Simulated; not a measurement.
## CClF3: crystal against free molecules

All numbers below come from an electronic-structure code, DFT PBE+D3(BJ), scalar-relativistic, plane waves, PAW.

Cutoff 420 eV; k points 4×4×4 on the computed 10-atom cell (Γ-centred); Gaussian smearing, width 0.02 eV; no spin polarisation.

The relaxed primitive cell holds 2 CClF3 (symmetry kept; residual pressure 0.01 GPa). Each molecule is also computed alone in a box with 9 Å or more between images, first as cut from the crystal, then relaxed.

```yaml
crystal:
  lattice:
    - [3.73039, -4.91637, 0.00000]
    - [3.73039, 4.91637, 0.00000]
    - [0.00000, 0.00000, 4.90248]
  atoms:
    - { symbol: C, position: [0.31022, 0.68978, 0.99901] }
    - { symbol: C, position: [0.68978, 0.31022, 0.49901] }
    - { symbol: Cl, position: [0.13615, 0.86385, 0.90627] }
    - { symbol: Cl, position: [0.86385, 0.13615, 0.40627] }
    - { symbol: F, position: [0.32322, 0.67678, 0.27107] }
    - { symbol: F, position: [0.67678, 0.32322, 0.77107] }
    - { symbol: F, position: [0.51819, 0.77358, 0.89908] }
    - { symbol: F, position: [0.48181, 0.22642, 0.39908] }
    - { symbol: F, position: [0.22642, 0.48181, 0.89908] }
    - { symbol: F, position: [0.77358, 0.51819, 0.39908] }
```

Task: How strongly is the crystal bound?

Result: -0.208 eV (-20.1 kJ/mol) a molecule against the relaxed free molecules, without zero-point or thermal terms. Free molecules keep the site symmetry that they have in the crystal, and one conformer stands for all of a formula. The molecules are strained by 0.000 eV each in the crystal, which takes 89.9 Å³ a molecule. The gap on the mesh is 6.48 eV in the crystal and 6.96 eV between the free molecule's highest filled and lowest empty level.

Cost: 3 runs of about 0.61 core-minutes in all, on Intel Xeon Platinum 8488C (Sapphire Rapids) (shared hosts).